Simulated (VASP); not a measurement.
Crystal: MgAu.

```
Mg Au
1.0
     3.27354    0.00000    0.00000
     0.00000    3.27354    0.00000
     0.00000    0.00000    3.27354
Mg Au
1 1
Direct
  0.50000 0.50000 0.50000
  0.00000 0.00000 0.00000
```

The cell comes from a database or a generator and needn't be the stable form of this composition.

| Property | Result |
| --- | --- |
| Program | VASP 6.6.1 |
| Task | relaxation of cell and atoms |
| Functional | PBE |
| Potentials or basis | VASP PAW PBE potentials, release 64 (Mg, Au) |
| Cutoff | 600 eV |
| k mesh | 16 × 16 × 16 |
| Occupations | gaussian, width 0.1 eV |
| Spin | no spin polarisation |

At the start: pressure 2.2 GPa; volume 17.54 Å³/atom.

**Question.** How do energy, volume and symmetry change on relaxing?

**Answer.** Over 3 steps the energy falls by 3.1 meV/atom and the volume is 17.99 Å³/atom (+2.6 %); space group Pm-3m (No. 221, to 0.05 Å).

Step by step:
```
step  energy change (eV)  largest force (eV/Å)  pressure (GPa)  volume (Å³)
   1              0.0000                0.0000            2.25        35.08
   2             -0.0052                0.0000           -0.80        36.34
   3             -0.0061                0.0000           -0.05        35.98
```

Final structure:
```
Mg Au
1.0
     3.30129    0.00000    0.00000
     0.00000    3.30129    0.00000
     0.00000    0.00000    3.30129
Mg Au
1 1
Direct
  0.50000 0.50000 0.50000
  0.00000 0.00000 0.00000
```

The PBE cell relaxation behind this (2 atoms in its input) took 63 s of wall time on one MPI rank of Intel Xeon Platinum 8488C (Sapphire Rapids). Launch command: `mpirun -np 1 vasp_std > vasp.out`. The host was shared with other jobs, which can slow a run.
